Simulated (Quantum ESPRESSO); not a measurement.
The system is InP.

```xyz
2
Lattice="0.0000 2.9305 2.9305 2.9305 0.0000 2.9305 2.9305 2.9305 0.0000" Properties=species:S:1:pos:R:3 pbc="T T T"
In    0.0000    0.0000    0.0000
P     4.3957    4.3957    4.3957
```

Program: Quantum ESPRESSO 7.5. Alike in all runs: no spin polarisation; cell as given; cutoff (eV) 952.

Q: Order these runs on this cell by their band gap on the k mesh, lowest first.
A. level LDA; potentials or basis PseudoDojo 0.4.1 SR LDA standard; k mesh 8 × 8 × 8; smearing fermi-dirac 0.05 eV; SCF threshold 4e-10 Ry; form of the LDA correlation PW92
B. level PBE0; potentials or basis SG15 PBE 1.2; k mesh 6 × 6 × 6; smearing fixed; SCF threshold 1e-07 Ry; q mesh for exact exchange 6 × 6 × 6; cutoff for exact exchange 1904.8 eV
C. level PBE; potentials or basis PseudoDojo 0.4.1 SR PBE standard; k mesh 8 × 8 × 8; smearing fermi-dirac 0.05 eV; SCF threshold 4e-10 Ry

A: A (0.49 eV), C (0.71 eV), B (1.96 eV).

Caveats: spin-orbit coupling is left out, which moves the levels of the heavy elements.

A k mesh can miss the band edges.

Not every run made on this cell is shown here.

Run times: 3 timed runs behind this (inputs of 2 atoms) took 70 s to 9.7 min of wall time each, on 1 to 4 threads or MPI ranks of Intel Xeon Platinum 8259CL (Skylake/Cascade Lake) or Intel Xeon at 2.7 GHz. The hosts were shared with other jobs.
